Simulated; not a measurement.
**TaS$_{2}$ under compression and expansion**

```cif
data_structure
_symmetry_space_group_name_H-M 'P6_3/mmc'
_symmetry_Int_Tables_number 194
_cell_length_a 3.3140
_cell_length_b 3.3140
_cell_length_c 12.0970
_cell_angle_alpha 90.000
_cell_angle_beta 90.000
_cell_angle_gamma 120.000
_cell_volume 115.06
loop_
_atom_site_label
_atom_site_type_symbol
_atom_site_symmetry_multiplicity
_atom_site_Wyckoff_symbol
_atom_site_fract_x
_atom_site_fract_y
_atom_site_fract_z
_atom_site_occupancy
Ta1 Ta 2 b 0.00000 0.00000 0.25000 1
S1 S 4 f 0.33333 0.66667 0.12120 1
```

The runs use the primitive cell with vectors (3.314, 0.000, 0.000), (-1.657, 2.870, 0.000), (0.000, 0.000, 12.097) Å, to which the k mesh refers.

The cell is COD entry 9007815, as deposited and not checked against the literature; nothing was relaxed.

No spin–orbit coupling, which matters for the heavy atoms here.

Methods: DFT, PBEsol, all-electron LAPW, scalar-relativistic; DFT, PBEsol, PAW with the program's default frozen-core files, scalar-relativistic.

For LAPW: a Γ-centred 7×7×2 k mesh, Fermi–Dirac smearing of 0.01 eV, basis error target 0.5 meV/atom, no spin polarisation; the mesh is coarse along some axis. PAW takes a cutoff of 420 eV at this cell (files made with PBE, cores remade for this functional). The runs share mesh, smearing and spin set-up. Plane-wave (PAW) pressures include the program's estimate of the Pulay term.

The cell above is scaled evenly, with fractional coordinates and shape held.

```
V/V(cell)  V (Å³/atom)  P, LAPW (GPa)  P, PAW (GPa)  free energy over the lowest listed, PAW (meV/atom)
   0.9400       18.026           7.84          7.90                                                22.2
   0.9600       18.409           4.41          4.43                                                 7.5
   0.9800       18.793           1.32          1.31                                                 0.7
   0.9900       18.984          -0.11         -0.13                                                 0.0
   1.0000       19.176          -1.47         -1.50                                                 1.0
   1.0100       19.368          -2.76         -2.79                                                 3.6
   1.0200       19.560          -3.98         -4.02                                                 7.6
   1.0400       19.943          -6.24         -6.29                                                20.0
   1.0600       20.327          -8.27         -8.34                                                37.6
```

Task: What do Birch–Murnaghan fits to the pressures give?

Result: LAPW: V0 = 18.97 Å³/atom, B0 = 138 GPa, B0′ = 4.2; PAW: V0 = 18.97 Å³/atom, B0 = 139 GPa, B0′ = 4.2.

PAW's V0 lies -0.01 % from the all-electron value and its B0 0.8 %. With shape and internal coordinates held, B0 is an upper bound to the relaxed modulus.

Timing: 18 timed runs behind this (inputs of 6 atoms) needed 3 to 98 s of wall time each (median 43 s), on 2 threads of Arm Neoverse V2. Launch command: `dft run input.yaml --threads 2 --pin off --max-ram 8192MiB --backend cpu --events-out ev --progress --plain --runs-dir out`. The hosts were shared, so the times are rough. The program was a development build.
